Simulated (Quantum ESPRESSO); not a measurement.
## NiO2: equation of state with PBE

NiO2:

```xyz
3
Lattice="2.7988 0.0000 0.0000 -1.3994 2.4238 0.0000 0.0000 0.0000 4.6183" Properties=species:S:1:pos:R:3 pbc="T T T"
Ni    0.0000    0.0000    2.3091
O     0.0000    1.6159    1.3576
O     1.3994    0.8079    3.2607
```

The cell comes from a database or a generator and needn't be the stable form of this composition.

```json
{
  "Program": "Quantum ESPRESSO 7.5",
  "Task": "equation of state",
  "Functional": "PBE",
  "Potentials or basis": "SSSP 1.3 efficiency PBE",
  "Cutoff": "748 eV",
  "Density cutoff": "5987 eV",
  "k mesh": "11 × 11 × 6",
  "Occupations": "fermi-dirac, width 0.05 eV",
  "Spin": "collinear spin, ferromagnetic start",
  "Starting moments": "[1.0, 0.0, 0.0] μB"
}
```

The equilibrium volume is 10.62 Å³/atom. The bulk modulus at fixed shape and positions is 183 GPa and the pressure derivative of the bulk modulus is 4.6.

Energy against volume, from the lowest point:
| volume (Å³/atom) | energy (meV/atom) |
| --- | --- |
| 9.816 | 40.81 |
| 10.025 | 21.56 |
| 10.234 | 8.79 |
| 10.443 | 1.80 |
| 10.652 | 0.00 |
| 10.861 | 2.84 |
| 11.070 | 9.83 |

All runs of the series together: 20 min on 2 threads of Intel(R) Xeon(R) Platinum 8375C CPU @ 2.90GHz (Ice Lake), on a shared host.

Caveat: the cell was scaled at fixed shape and fractional positions, which overstates the stiffness of a crystal with free parameters, most of all of layers and chains.
